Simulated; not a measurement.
TaO2:

```xyz
6
Lattice="5.0071 0.0000 0.0000 0.0000 5.0071 0.0000 0.0000 0.0000 2.8761" Properties=species:S:1:pos:R:3 pbc="T T T"
Ta    2.5036    2.5036    0.0000
Ta    0.0000    0.0000    1.4381
O     3.9320    3.9320    0.0000
O     1.0752    1.0752    0.0000
O     1.4284    3.5787    1.4381
O     3.5787    1.4284    1.4381
```

The cell comes from a database or a generator and needn't be the stable form of this composition.

Base run:

```yaml
Program: an electronic-structure code
Functional: PBEsol
Potentials_or_basis: built-in PAW
Cutoff: 420 eV
Density_cutoff: 1680 eV
k_mesh: 6 × 6 × 9
Occupations: fermi-dirac, width 0.05 eV
Spin: no spin polarisation
Hubbard_terms: Ta d U = 2 eV
```

Its results: band gap on the k mesh none (metal or under the smearing width); pressure -6.6 GPa; largest force 0.098 eV/Å.

**Question.** The run is repeated on the same cell with these changes: hubbard terms from Ta d U = 2 eV to Ta d U = 1 eV. What comes out?

**Answer.** Band gap on the k mesh none (metal or under the smearing width); pressure -7.6 GPa; largest force 0.241 eV/Å.

Caveats: U without spin polarisation on a metal has little footing; the PAW data sets come from PBE, with cores solved anew for the run's functional, which leaves a small shift of forces and pressure.

Not every run made on this cell is shown here.

Two timed runs behind this (PBEsol+U band structure; inputs of 6 atoms) took 11 s of wall time each, on 2 threads of Arm Neoverse V1. Launch command: `dft run input.yaml --threads 2 --pin off --max-ram 5632MiB --backend cpu --events-out ev --progress --plain --runs-dir out`. The hosts were shared with other jobs. The program was a development build.
